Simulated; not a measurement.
# Pb (Fm-3m): a series of runs

Runs on Pb. Level: RPBE. Tasks: single point, equation of state.

Everything below comes from runs of the program. Logs are shortened: lines on timing, memory, paths and dates and some standing lists are left out, and cuts for length are marked.

## 1. Starting point

The structure is cubic, space group Fm-3m (No. 225). Conventional cell: a = 4.950 Å, b = 4.950 Å, c = 4.950 Å, α = 90.00°, β = 90.00°, γ = 90.00°. Around Pb (site symmetry m-3m) lie 12 Pb at 3.50 Å.

## 2. Single point, RPBE, 28.50 Å³/atom (volume scaled by 0.94)

input.yaml reads:

```yaml
crystal:
  lattice:
    - [0.0, 2.4244952108, 2.4244952108]
    - [2.4244952108, 0.0, 2.4244952108]
    - [2.4244952108, 2.4244952108, 0.0]
  atoms:
    - { symbol: Pb, position: [0.0, 0.0, 0.0] }
hamiltonian:
  xc: rpbe
  pseudopotentials: { kind: paw }
kpoints:
  mp_grid: { grid: [9, 9, 9] }
scf:
  occupations: { method: fermi_dirac, width: 0.05 }
output:
  forces: true
  stress: true
  eigenvalues: true
```

Potentials or basis: built-in PAW.

Command:

```sh
$ dft run input.yaml --threads 2 --pin off --max-ram 5120MiB --backend cpu --events-out ev --progress --plain --runs-dir out
```

Output:

```text
Warning: RAYON_NUM_THREADS=2 ignored (pool sized by the plan → 2); use --threads N
Engine: dft, aarch64-unknown-linux-gnu
Pseudopotentials: kind: paw
Pseudopotential: Pb, paw, valence charge 14, recommended cutoff 420 eV (normal), Pb.paw
Functional definition: RPBE
  parameter kappa = 0.804
  parameter beta = 0.06672455060314922
  exchange = rpbe_x(kappa = kappa, mu = beta*pi^2/3)
  correlation = pbe_c(beta = beta)
Crystal: 1 atoms, lattice volume = 28.503 Å³
Basis set: ecut = 420 eV, 537 PW (Γ), exchange–correlation on 48×48×48 points (8 copies of the dense FFT grid, shifted against one another)
Bands: 11, of which v1, the nominal top of the filled ones, is band 7 counted from 1 (6 counted from 0)
Symmetry: 48 space group operations
Space group: Fm-3m (ITA 225), of the structure as read, at distance tolerance 3.1e-5 Å
k-points: 35 of 729
Non-local potential: Pb, projectors of the file, l = 0: 2, l = 1: 2, l = 2: 2, l = 3: 2
PAW form: soft (Blöchl's): semilocal exchange-correlation on the pseudo side does not see the compensation charge
PAW frozen core: Pb, regenerated for the run's functional, and the local potential with it (the file was generated under x = pbe(κ = 0.804, μ = 0.2195149727645171), c = pbe(β = 0.06672455060314922))
PAW one-centre angular grid: Pb, 590 points (default); XC on 64 Gauss nodes
Initial density: superposition of atomic densities (neutral atoms: chi_scale 0, normalization atom), corrected by the library's trained network
Initial wavefunctions: pseudopotential atomic-orbital guess
Functional: x = rpbe, c = pbe(β = 0.06672455060314922)
SCF iter   1: F=—  HF=-11921.587071 eV  |F-HF|=—  |Δ(HF+E_count)|=         —  Δρ=1.99e-3  dr2=9.86e-4  ethr=1.77e-3  ⟨swp⟩=5.9  Hψ=2589  notcnv=0
preconditioner: auto → none  [insulator: Δε(μ)=0.317 eV  Ē_g=20.326 eV  σ=0.050 eV  W_gap=0.52  n_scr=8 (ndim 8)  ℏωp=26.0 eV  f_vac=0.000  D(μ)=0.41/eV (n_scr^D=0)  ε∞_Penn≈2.6]
SCF iter   2: F=—  HF=-11921.586284 eV  |F-HF|=—  |Δ(HF+E_count)|=   7.88e-4  Δρ=3.03e-4  dr2=1.59e-5  ethr=7.05e-6  ⟨swp⟩=2.0  Hψ=941  notcnv=0
SCF iter   3: F=—  HF=-11921.586296 eV  |F-HF|=—  |Δ(HF+E_count)|=   1.23e-5  Δρ=1.57e-4  dr2=3.62e-6  ethr=1.13e-7  ⟨swp⟩=2.4  Hψ=605  notcnv=0
iter 4 did not close the SCF: its close was put off for the readings that it lacked (scf_convergence_deferred on its scf_iter line)
SCF iter   4: F=-11921.586303 eV  HF=-11921.586303 eV  |F-HF|=2.31e-8  |Δ(HF+E_count)|=   7.02e-6  Δρ=9.38e-6  dr2=3.02e-8  ethr=2.58e-8  ⟨swp⟩=2.5  Hψ=524  notcnv=0
iter 5 did not close the SCF: its close was put off for the readings that it lacked (scf_convergence_deferred on its scf_iter line)
SCF iter   5: F=-11921.586303 eV  HF=-11921.586303 eV  |F-HF|=3.02e-10  |Δ(HF+E_count)|=   1.04e-8  Δρ=1.27e-6  dr2=2.41e-10  ethr=2.16e-10  ⟨swp⟩=2.0  Hψ=617  notcnv=0
SCF iter   6: F=-11921.586303 eV  HF=-11921.586303 eV  |F-HF|=9.09e-12  |Δ(HF+E_count)|=  3.87e-10  Δρ=2.19e-7  dr2=6.83e-12  ethr=1.72e-12  ⟨swp⟩=2.6  Hψ=1603  notcnv=0
SCF 1 converged in 6 iterations: F = -11921.586303 eV  dr2 = 6.83e-12
SCF converged after 6 iterations
Free energy (F): -11921.586303 eV
Harris-Foulkes:  -11921.586303 eV  (|F-HF|=9.09e-12)
Internal energy: -11921.582907 eV  (E = F + TS)
E sigma→0 (E₀):  -11921.584605 eV
Entropy (-TS):   -0.003396 eV (-3.396 meV/atom)
Fermi energy:    11.861990 eV
--- Per-component energies (eV) ---
  E_band       = -23.150028
  E_kinetic    = 289.975748
  E_local      = -973.722454  (includes V_loc(G=0)·N_el)
  E_nonlocal   = 349.418924
  E_hartree    = 389.470043
  E_xc         = -221.626628
  E_vxc        = -132.924544  (∫ρ·V_xc dr)
  E_paw        = -10420.878695  (= ΣΔE_a)
  E_vpaw       = -334.837906  (= ΣTr[D̂ρ^β])
  E_aug_tail   = 0.000047  (compensation charges beyond the density's cutoff)
  E_ewald      = -1334.297968
  E_core_change = 0.078076  (= ΣΔE_core)
  E_smearing   = -0.003396  (= −TS)
  E_closure    = 0.000000  (closes the sum)
  Σ components = -11921.586303   (vs F -11921.586303, Δ=0.00e0)
--- Forces (eV/Å), atoms counted from 1 ---
  atom   1  Pb    -0.00000000     0.00000000     0.00000000
  max |Σ_I F_I| component: 1.89e-31 eV/Å
--- Stress (GPa, compression-positive) ---
        7.745581       0.000000      -0.000000
       -0.000000       7.745581       0.000000
        0.000000      -0.000000       7.745581
  P = ⅓ Tr σ = 7.7456 GPa (77.456 kbar)
--- Band table (eV; the first three rows and the last of 35) ---
  k-point 0: bands = ["-5.1554", "-5.1554", "-5.1554", "-4.9877", "-4.9877", "-0.1402", "19.9817", "19.9817", "19.9817", "21.7884", "24.1435"]
  k-point 1: bands = ["-5.1570", "-5.1359", "-5.1359", "-4.9881", "-4.9881", "0.1139", "17.4558", "19.6788", "19.6788", "21.5044", "24.9410"]
  k-point 2: bands = ["-5.1659", "-5.1129", "-5.1129", "-4.9617", "-4.9617", "0.8786", "13.7815", "19.0344", "19.0344", "21.2610", "24.1636"]
  k-point 34: bands = ["-5.1520", "-5.1342", "-5.0375", "-4.9269", "-4.8009", "5.3272", "10.0937", "11.0762", "12.7998", "22.7580", "23.7137"]
```

Run time: 0.58 s. Hardware: 2 threads of Arm Neoverse V1, shared host; peak memory 0.27 GiB.

Results:

| Quantity | Value |
| --- | --- |
| Free energy | -11921.5863 eV |
| Pressure | 7.7 GPa |
| Band gap on the k mesh | none (metal or under the smearing width) |

Caveat: the PAW data sets come from PBE, with cores solved anew for the run's functional, which leaves a small shift of forces and pressure.

## 3. Single point, RPBE, 29.11 Å³/atom (volume scaled by 0.96)

Changes to input.yaml since step 2:

```diff
@@ -2,5 +2,5 @@
   lattice:
-    - [0.0, 2.4244952108, 2.4244952108]
-    - [2.4244952108, 0.0, 2.4244952108]
-    - [2.4244952108, 2.4244952108, 0.0]
+    - [0.0, 2.4415696833, 2.4415696833]
+    - [2.4415696833, 0.0, 2.4415696833]
+    - [2.4415696833, 2.4415696833, 0.0]
   atoms:
```

Potentials or basis: built-in PAW.

Command:

```sh
$ dft run input.yaml --threads 2 --pin off --max-ram 5120MiB --backend cpu --events-out ev --progress --plain --runs-dir out
```

It took 0.59 s on 2 threads of Arm Neoverse V1, shared host; peak memory 0.27 GiB.

The run converged. Its results:

```yaml
Free_energy: -11921.6129 eV
Pressure: 6.3 GPa
Band_gap_on_the_k_mesh: none (metal or under the smearing width)
```

Caveat: the PAW data sets come from PBE, with cores solved anew for the run's functional, which leaves a small shift of forces and pressure.

## 4. Single point, RPBE, 29.72 Å³/atom (volume scaled by 0.98)

input.yaml reads:

```yaml
crystal:
  lattice:
    - [0.0, 2.458408627, 2.458408627]
    - [2.458408627, 0.0, 2.458408627]
    - [2.458408627, 2.458408627, 0.0]
  atoms:
    - { symbol: Pb, position: [0.0, 0.0, 0.0] }
hamiltonian:
  xc: rpbe
  pseudopotentials: { kind: paw }
kpoints:
  mp_grid: { grid: [9, 9, 9] }
scf:
  occupations: { method: fermi_dirac, width: 0.05 }
output:
  forces: true
  stress: true
  eigenvalues: true
  write_density: true
  write_potential: true
  elf: true
  volumetric_format: npy
```

Command:

```sh
$ dft run input.yaml --threads 2 --pin off --max-ram 5120MiB --backend cpu --events-out ev --progress --plain --runs-dir out
```

It took 0.74 s on 2 threads of Arm Neoverse V1, shared host; peak memory 0.27 GiB.

Results (log left out):

| Property | Result |
| --- | --- |
| Free energy | -11921.6343 eV |
| Pressure | 5.0 GPa |
| Band gap on the k mesh | none (metal or under the smearing width) |

Caveat: the PAW data sets come from PBE, with cores solved anew for the run's functional, which leaves a small shift of forces and pressure.

## 5. Single point, RPBE, 30.32 Å³/atom

input.yaml reads:

```yaml
crystal:
  lattice:
    - [0.0, 2.47502, 2.47502]
    - [2.47502, 0.0, 2.47502]
    - [2.47502, 2.47502, 0.0]
  atoms:
    - { symbol: Pb, position: [0.0, 0.0, 0.0] }
hamiltonian:
  xc: rpbe
  pseudopotentials: { kind: paw }
kpoints:
  mp_grid: { grid: [9, 9, 9] }
scf:
  occupations: { method: fermi_dirac, width: 0.05 }
output:
  forces: true
  stress: true
  eigenvalues: true
```

Command:

```sh
$ dft run input.yaml --threads 2 --pin off --max-ram 5120MiB --backend cpu --events-out ev --progress --plain --runs-dir out
```

Run time: 0.59 s. Hardware: 2 threads of Arm Neoverse V1, shared host; peak memory 0.27 GiB.

Results (log left out):

| Quantity | Value |
| --- | --- |
| Free energy | -11921.6511 eV |
| Pressure | 3.9 GPa |
| Band gap on the k mesh | none (metal or under the smearing width) |

Caveat: the PAW data sets come from PBE, with cores solved anew for the run's functional, which leaves a small shift of forces and pressure.

## 6. Single point, RPBE, 30.93 Å³/atom (volume scaled by 1.02)

Changes to input.yaml since step 5:

```diff
@@ -2,5 +2,5 @@
   lattice:
-    - [0.0, 2.47502, 2.47502]
-    - [2.47502, 0.0, 2.47502]
-    - [2.47502, 2.47502, 0.0]
+    - [0.0, 2.4914113386, 2.4914113386]
+    - [2.4914113386, 0.0, 2.4914113386]
+    - [2.4914113386, 2.4914113386, 0.0]
   atoms:
```

Potentials or basis: built-in PAW.

Command:

```sh
$ dft run input.yaml --threads 2 --pin off --max-ram 5120MiB --backend cpu --events-out ev --progress --plain --runs-dir out
```

Wall time 0.58 s (2 threads of Arm Neoverse V1, shared host); peak memory 0.27 GiB.

The run converged. Its results:

- Free energy: -11921.6637 eV
- Pressure: 2.9 GPa
- Band gap on the k mesh: none (metal or under the smearing width)

Caveat: the PAW data sets come from PBE, with cores solved anew for the run's functional, which leaves a small shift of forces and pressure.

## 7. Single point, RPBE, 31.54 Å³/atom (volume scaled by 1.04)

input.yaml reads:

```yaml
crystal:
  lattice:
    - [0.0, 2.5075897876, 2.5075897876]
    - [2.5075897876, 0.0, 2.5075897876]
    - [2.5075897876, 2.5075897876, 0.0]
  atoms:
    - { symbol: Pb, position: [0.0, 0.0, 0.0] }
hamiltonian:
  xc: rpbe
  pseudopotentials: { kind: paw }
kpoints:
  mp_grid: { grid: [9, 9, 9] }
scf:
  occupations: { method: fermi_dirac, width: 0.05 }
output:
  forces: true
  stress: true
  eigenvalues: true
  write_density: true
  write_potential: true
  elf: true
  volumetric_format: npy
```

Command:

```sh
$ dft run input.yaml --threads 2 --pin off --max-ram 5120MiB --backend cpu --events-out ev --progress --plain --runs-dir out
```

Run time: 0.75 s. Hardware: 2 threads of Arm Neoverse V1, shared host; peak memory 0.27 GiB.

It converged, with:

```
Free energy            : -11921.6728 eV
Pressure               : 2.0 GPa
Band gap on the k mesh : none (metal or under the smearing width)
```

Caveat: the PAW data sets come from PBE, with cores solved anew for the run's functional, which leaves a small shift of forces and pressure.

## 8. Single point, RPBE, 32.14 Å³/atom (volume scaled by 1.06)

input.yaml reads:

```yaml
crystal:
  lattice:
    - [0.0, 2.5235621278, 2.5235621278]
    - [2.5235621278, 0.0, 2.5235621278]
    - [2.5235621278, 2.5235621278, 0.0]
  atoms:
    - { symbol: Pb, position: [0.0, 0.0, 0.0] }
hamiltonian:
  xc: rpbe
  pseudopotentials: { kind: paw }
kpoints:
  mp_grid: { grid: [9, 9, 9] }
scf:
  occupations: { method: fermi_dirac, width: 0.05 }
output:
  forces: true
  stress: true
  eigenvalues: true
```

Command:

```sh
$ dft run input.yaml --threads 2 --pin off --max-ram 5120MiB --backend cpu --events-out ev --progress --plain --runs-dir out
```

It took 0.61 s on 2 threads of Arm Neoverse V1, shared host; peak memory 0.27 GiB.

It converged, with:

| Property | Result |
| --- | --- |
| Free energy | -11921.6787 eV |
| Pressure | 1.2 GPa |
| Band gap on the k mesh | none (metal or under the smearing width) |

Caveat: the PAW data sets come from PBE, with cores solved anew for the run's functional, which leaves a small shift of forces and pressure.

## 9. Equation of state, RPBE

Potentials or basis: built-in PAW.

No new run: the results of the series are fitted here.

Results:

| Quantity | Value |
| --- | --- |
| Equilibrium volume | 33.15 Å³/atom (rough: see the caveat) |
| Bulk modulus | 34 GPa (rough) |

Energy against volume, from the lowest point:
| volume (Å³/atom) | energy (meV/atom) |
| --- | --- |
| 28.503 | 92.35 |
| 29.110 | 65.80 |
| 29.716 | 44.39 |
| 30.323 | 27.60 |
| 30.929 | 14.91 |
| 31.535 | 5.84 |
| 32.142 | 0.00 |

Caveat: the potentials were made for another functional, which shifts forces and pressure; the minimum lies near or beyond the end of the volumes run.
